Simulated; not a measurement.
The system is ZnSe (Stilleite).

```
Se Zn
1.0
     0.00000    2.83380    2.83380
     2.83380    0.00000    2.83380
     2.83380    2.83380    0.00000
Se Zn
1 1
Cartesian
  4.2507 4.2507 4.2507
  0.0000 0.0000 0.0000
```

Base run:

```yaml
Program: an electronic-structure code
Functional: revPBE
Potentials_or_basis: all-electron LAPW, scalar-relativistic
Cutoff: 311 eV
Density_cutoff: 1243 eV
Basis_error_allowed: 0.001 eV/atom
k_mesh: 8 × 8 × 8
Occupations: fermi-dirac, width 0.05 eV
Spin: no spin polarisation
```

Its results: band gap on the k mesh 1.41 eV, direct; pressure 3.8 GPa.

Task: The run is repeated on the same cell with these changes: functional from revPBE to r2SCAN. What comes out?

Result: Band gap on the k mesh 1.87 eV, direct; pressure 0.0 GPa.

r2SCAN gives the wider gap, since meta-GGAs in the generalised Kohn-Sham scheme recover part of the derivative discontinuity.

Not every run made on this cell is shown here.

Wall-clock times with 2 atoms in the input: revPBE band structure, 19 s on one thread of Arm Neoverse V2; r2SCAN band structure, 27 s on one thread of Arm Neoverse V1. The times give a sense of scale, and aren't a controlled comparison. The hosts were shared with other jobs. The program was a development build.
